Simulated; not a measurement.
SnSb, DFT, PBEsol, all-electron LAPW, scalar-relativistic, run on 1 thread of Intel(R) Xeon(R) 6975P-C (Granite Rapids) on a shared host.

The geometry is COD entry 1538645, unchecked; take it as a test cell. The listed cell was then made from it by scaling, straining or moving an atom.

Command: `dft run input.yaml --threads 1 --pin off --max-ram 3072MiB --backend cpu --events-out ev --progress --plain --runs-dir out`

```yaml
crystal:
  lattice:
    - [3.502, 0.01751, 0.01751]
    - [0.01751, 3.502, 0.01751]
    - [0.01751, 0.01751, 3.502]
  atoms:
    - { symbol: Sn, position: [0.5, 0.5, 0.5] }
    - { symbol: Sb, position: [0.0, 0.0, 0.0] }
kpoints:
  mp_grid: { grid: [9, 9, 9] }
  band_path:
    path:
      - [0.0, 0.0, 0.0]
      - [0.5, 0.5, 0.5]
      - [0.5098274679, 0.4901725321, 0.5]
      - [0.5, -0.4901725321, 0.4901725321]
      - [0.5, 0.0, 0.0]
      - [0.0, 0.0, 0.0]
      - [0.4950862661, -0.4950862661, 0.0]
      - [0.5049137339, 0.0, 0.4950862661]
      - [0.5, 0.0, 0.5]
    npoints: 5
scf:
  occupations: { method: fermi_dirac, width: 0.05 }
hamiltonian:
  xc: pbesol
  pseudopotentials: { kind: all_electron, lapw: { basis_error: 0.00025 } }
output:
  forces: true
  stress: true
  eigenvalues: true
```

Q: How large is the problem that the program sets up?

A: 85 irreducible k-points, 377 plane waves at Γ, 27 bands.

Q: Estimate the wall time and the peak memory.

A: 17 s of wall time for 8 SCF iterations, with a peak of 0.55 GiB. Times on shared machines scatter by tens of per cent.
